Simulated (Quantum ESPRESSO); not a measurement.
## Na3N under changes of volume

One of the cells (20.726 Å³/atom); the others are scaled copies at fixed shape and fractional positions:

```xyz
4
Lattice="4.4850 0.0000 0.0000 -2.2425 3.8841 0.0000 0.0000 0.0000 4.7592" Properties=species:S:1:pos:R:3 pbc="T T T"
Na    0.0000    0.0000    2.3796
Na    2.2425    1.2947    0.0000
Na    0.0000    2.5894    0.0000
N     0.0000    0.0000    0.0000
```

The cell comes from a database or a generator and needn't be the stable form of this composition.

| Property | Result |
| --- | --- |
| Program | Quantum ESPRESSO 7.5 |
| Functional | PBE |
| Potentials or basis | SSSP 1.3 efficiency PBE |
| Cutoff | 816 eV |
| Density cutoff | 6531 eV |
| k mesh | 7 × 7 × 6 |
| Occupations | fermi-dirac, width 0.05 eV |
| Spin | no spin polarisation |

| volume (Å³/atom) | energy over the lowest point (meV/atom) | pressure (GPa) |
| --- | --- | --- |
| 19.483 | ? | ? |
| 19.897 | 3.21 | 1.2 |
| 20.312 | 0.83 | 0.5 |
| 20.726 | 0.00 | 0.0 |
| 21.141 | 0.57 | -0.5 |
| 21.555 | 2.40 | -1.0 |
| 21.970 | 5.35 | -1.4 |

Problem. What does the run at 19.483 Å³/atom give?

Solution. Energy over the lowest point 7.31 meV/atom; pressure 1.9 GPa.

Worked out: A Birch-Murnaghan fit of order 3 (a polynomial in V^(-2/3)) to the other rows has its minimum at 20.76 Å³/atom with B0 = V·E''(V) = 27 GPa and B' = 4.4 at fixed shape and positions, which overstates the stiffness. It gives 7.32 meV/atom at 19.483 Å³/atom, against the run's 7.31, and -dE/dV = 1.9 GPa, against 1.9.

Energies are extrapolated to zero smearing.

Run times: 7 timed runs behind this (PBE single point; inputs of 4 atoms) needed 69 to 76 s of wall time each (median 71 s), on one thread of Intel Xeon Platinum 8488C (Sapphire Rapids). Launch command: `OMP_NUM_THREADS=1 pw.x -in pw.in > pw.out`. The hosts were shared with other jobs.
